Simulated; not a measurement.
# Sensitivity of the gradients in RbCaH3 to the input

This input was run with an electronic-structure code:

```yaml
crystal:
  lattice:
    - [8.59258458, 0.0, 0.0]
    - [0.0, 8.59258458, 0.0]
    - [0.0, 0.0, 8.59258458]
  atoms:
    - { symbol: Rb, position: [0.0, 0.0, 0.0] }
    - { symbol: Ca, position: [0.5, 0.5, 0.5] }
    - { symbol: H, position: [0.0, 0.5, 0.5] }
    - { symbol: H, position: [0.5, 0.0, 0.5] }
    - { symbol: H, position: [0.5, 0.5, 0.0] }
kpoints:
  mp_grid: { grid: [6, 6, 6] }
scf:
  occupations: { method: fermi_dirac, width: 0.02 }
  max_iter: 60
hamiltonian:
  xc: pbe
  pseudopotentials: { kind: paw }
output:
  forces: true
  stress: true
  populations: true
  efg:
    quadrupole_moments_barn: { Rb: 0.1335, Ca: -0.0408, H: 0.00285783 }
    contact_densities: true
```

It converged. Of its output the block on the nuclei alone is shown, without the SCF iterations, energies, forces and stress (one atom of each set):

```
--- PAW observables at the nuclei: V_zz in 10²¹ V/m², potentials from the cell's mean, atoms counted from 1 ---
  atom   1  Rb V_zz =    +0.000000   η = 0.0000   by run symmetry: forbidden   C_q = +0.0000 MHz
            electrostatic potential = -5292.603663 V   contact ρ = 361966.216158 e/Å³
  atom   2  Ca V_zz =    +0.000000   η = 0.0000   by run symmetry: forbidden   C_q = -0.0000 MHz
            electrostatic potential = -2199.194598 V   contact ρ = 41258.583834 e/Å³
  atom   3  H  V_zz =    -0.024657   η = 0.0000   by run symmetry: allowed   C_q = -0.0017 MHz
            electrostatic potential = -32.711433 V   contact ρ = 2.248111 e/Å³
```

Problem. Can these gradients be trusted, and how do they compare with a run on standard settings?

Solution. No. Against the standard input the change is `crystal.lattice`: [[4.547, 0.0, 0.0], [0.0, 4.547, 0.0], [0.0, 0.0, 4.547]] → [[8.59258458, 0.0, 0.0], [0.0, 8.59258458, 0.0], [0.0, 0.0, 8.59258458]]; `scf.max_iter`: not typed → 60. A site carries the number of its first atom; V_zz in 10²¹ V/m².

| site | atom | V_zz standard | η standard | V_zz here | η here |
| --- | --- | --- | --- | --- | --- |
| H | 3 | 0.39 | 0.00 | -0.025 | 0.00 |

The largest change of V_zz is on H, from 0.39 to -0.025. V_zz changes sign on H (same axis). Sites without a gradient aren't listed. The changed input holds a lattice typed in bohr, so its numbers aren't properties of the crystal.

Cost: of two timed runs behind this (inputs of 5 atoms), the shorter took 4.5 s of wall time and the longer 22 s, on one thread of Intel Xeon Platinum 8259CL (Skylake/Cascade Lake). Launch command: `dft run input.yaml --threads 1 --pin off --max-ram 2560MiB --backend cpu --events-out ev --progress --plain --runs-dir out`. The hosts were shared, so the times are rough. The program was a development build.
